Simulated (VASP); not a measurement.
Input of a VASP 6.6.1 run:

Contents of INCAR:

```
SYSTEM = ZrS
PREC = Accurate
ENCUT = 520
EDIFF = 1E-6
ISMEAR = 0
SIGMA = 0.1
LREAL = .False.
LASPH = .True.
NELM = 100
ALGO = Normal
ISIF = 2
LWAVE = .False.
LCHARG = .True.
GGA = PS
LELF = .True.
LVHAR = .True.
NBANDS = 16
```

The input KPOINTS:

```
regular mesh
0
Gamma
  12 12 12
  0 0 0
```

Contents of POSCAR:

```
ZrS
1.0
    3.7010904525      0.0000000000      0.0000000000
   -1.8505452262      3.2052383535      0.0000000000
    1.8505452262      1.0684127845      2.9292447858
Zr S
1 1
Direct
    0.0000000000      0.0000000000      0.0000000000
    0.0000000000      0.5000000000      0.5000000000
```

Potentials or basis: VASP PAW PBE potentials, release 64 (Zr_sv, S).

Command:

```bash
$ cat potpaw_PBE.64/Zr_sv/POTCAR potpaw_PBE.64/S/POTCAR > POTCAR
$ mpirun -np 1 vasp_std > vasp.out
```

Task: Estimate the band gap on the k mesh.

Result: None (metal or under the smearing width).

Task: Estimate the pressure.

Result: -1.0 GPa.

Stress tensor (GPa, compression positive):
```
-1.61  0.00  0.00
 0.00 -1.61  0.00
 0.00  0.00  0.21
```

Caveat: the PAW data sets were made with another functional, which shifts forces and pressure a little.

Time and hardware: the PBEsol single point behind this (2 atoms in its input) took 48 s (wall time) on one MPI rank of Intel Xeon Platinum 8559C (Emerald Rapids). The host was shared with other jobs, which can slow a run.
